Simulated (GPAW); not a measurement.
Runs of GPAW 26.7.0 on BaFeO3. It takes space group Pm-3m (No. 221, cubic). The conventional cell has a = 4.020 Å, b = 4.020 Å, c = 4.020 Å, α = 90.00°, β = 90.00°, γ = 90.00°. Around Ba (site symmetry m-3m) lie 12 O at 2.84 Å. Fe (site symmetry m-3m) is surrounded by 6 O at 2.01 Å. O (site symmetry 4/mmm) has 2 Fe at 2.01 Å as nearest neighbours. 

```tsv
task	level	potentials or basis	U	k mesh	band path	band points	pressure (GPa)	moment (μB)
band structure	PBEsol+U	PAW data sets generated in the run's folder for this functional, pw	Fe d U = 2 eV	6 × 6 × 6	GXMGRX,MR	60	(b)	4.08
band structure	PBEsol+U	PAW data sets generated in the run's folder for this functional, pw	Fe d U = 8 eV	6 × 6 × 6	GXMGRX,MR	60	-1.2	4.16
band structure	PBEsol+U	PAW data sets generated in the run's folder for this functional, pw	Fe d U = 4 eV	6 × 6 × 6	GXMGRX,MR	60	-5.4	4.23
band structure	PBEsol+U	PAW data sets generated in the run's folder for this functional, pw	Fe d U = 3 eV	6 × 6 × 6	GXMGRX,MR	60	-6.8	(a)
band structure	PBEsol+U	PAW data sets generated in the run's folder for this functional, pw	Fe d U = 6 eV	6 × 6 × 6	GXMGRX,MR	60	-2.9	4.30
band structure	PBEsol+U	PAW data sets generated in the run's folder for this functional, pw	Fe d U = 1 eV	6 × 6 × 6	GXMGRX,MR	60	-9.0	4.05
hyperfine couplings	LDA	the program's PAW data sets (release 1.2.1) made for this functional, pw	-	7 × 7 × 7	-	-	-16.1	3.83
```

Alike in all rows: spin collinear, ferromagnetic start; cell as given; cutoff (eV) 800; smearing fermi-dirac 0.05 eV.

Estimate the missing entries.

(a) 4.14; (b) -8.1.

Caveats: a cell with one magnetic atom can't hold antiferromagnetic order, which such compounds often take; the dipolar part lacks the spin inside other atoms' spheres (some runs); so large a pressure means that the cell lies far from this level's equilibrium, or that cutoff or potentials fall short (some runs).

Not every run made on this cell is shown here.

Cost: 7 timed runs behind this (inputs of 5 atoms) needed 95 s to 4.1 min of wall time each (median 3.9 min), on one thread of Arm Neoverse V2 or Intel Xeon 6975P-C (Granite Rapids). The hosts were shared, so the times are rough.
